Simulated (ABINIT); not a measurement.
## TiSeS: single point with LDA

TiSeS:

```
Se Ti S
1.0
     3.37220    0.00000    0.00000
    -1.68610    2.92041    0.00000
     0.00000    0.00000    5.67954
Se Ti S
1 1 1
Direct
  0.66667 0.33333 0.26813
  0.33333 0.66667 0.98519
  0.00000 0.00000 0.74668
```

The cell comes from a database or a generator and needn't be the stable form of this composition.

The cell isn't the ideal one: cell relaxed.

```yaml
Program: ABINIT 10.8.3 (patched build)
Task: single point
Functional: LDA
Potentials_or_basis: PseudoDojo NC SR LDA v0.4.1 standard
Cutoff: 1170 eV
k_mesh: 7 × 7 × 4
Occupations: fermi-dirac, width 0.05 eV
Spin: no spin polarisation
```

```
Pressure                                              : 0.0 GPa
Band gap on the k mesh                                : none (metal or under the smearing width)
Valence electrons inside the program's atomic spheres : Se 13.27; Ti 9.51; S 3.93
```

Levels at points of the mesh, in eV from the Fermi level:
```csv
k point,band 14,band 15,band 16,band 17,band 18,band 19,band 20,band 21
"(0.00, 0.00, 0.00)",-2.65,0.05,0.56,0.56,0.67,0.67,0.93,3.62
"(0.00, 0.00, 0.50)",-2.60,-2.60,0.39,0.39,0.54,0.54,1.55,4.08
```

Wall time 50 s on 4 MPI ranks on Intel(R) Xeon(R) Platinum 8488C (Sapphire Rapids), on a shared host, peak memory 0.32 GiB a rank.
